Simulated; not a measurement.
TiRh:

```
Rh Ti
1.0
     3.11520    0.00000    0.00000
     0.00000    3.11520    0.00000
     0.00000    0.00000    3.11520
Rh Ti
1 1
Direct
  0.00000 0.00000 0.00000
  0.50000 0.50000 0.50000
```

The cell comes from a database or a generator and needn't be the stable form of this composition.

- Program: an electronic-structure code
- Task: single point
- Functional: PBEsol
- Potentials or basis: all-electron LAPW, scalar-relativistic
- Cutoff: 263 eV (chosen from the basis error)
- Basis error allowed: 0.001 eV/atom
- k mesh: 9 × 9 × 9
- Occupations: fermi-dirac, width 0.05 eV
- Spin: no spin polarisation

On this cell: pressure -8.0 GPa; largest force zero by symmetry; band gap on the k mesh none (metal or under the smearing width).

The same run follows on a disturbed copy (atoms moved at random, drawn with an rms of 0.05 Å):

```xyz
2
Lattice="3.1152 0.0000 0.0000 0.0000 3.1152 0.0000 0.0000 0.0000 3.1152" Properties=species:S:1:pos:R:3 pbc="T T T"
Rh   -0.0292    0.0282    0.0481
Ti    1.5810    1.5495    1.5142
```

Q: What does the disturbed cell give?

A: The energy (extrapolated to zero smearing) moves by +11.0 meV/atom; pressure -7.3 GPa; largest force 0.397 eV/Å; band gap on the k mesh none (metal or under the smearing width).

Forces on the atoms (eV/Å):
```
Rh   0.188 -0.130 -0.324
Ti  -0.188  0.130  0.324
```

Stress tensor (GPa, compression positive):
```
-7.22 -0.06 -0.14
-0.06 -7.10  0.10
-0.14  0.10 -7.70
```

Of two timed runs behind this (PBEsol single point; inputs of 2 atoms), the shorter took 11 s of wall time and the longer 2.5 min, on one thread of Arm Neoverse V1. Launch command: `dft run input.yaml --threads 1 --pin off --max-ram 3072MiB --backend cpu --events-out ev --progress --plain --runs-dir out`. The hosts were shared, so the times are rough. The program was a development build.
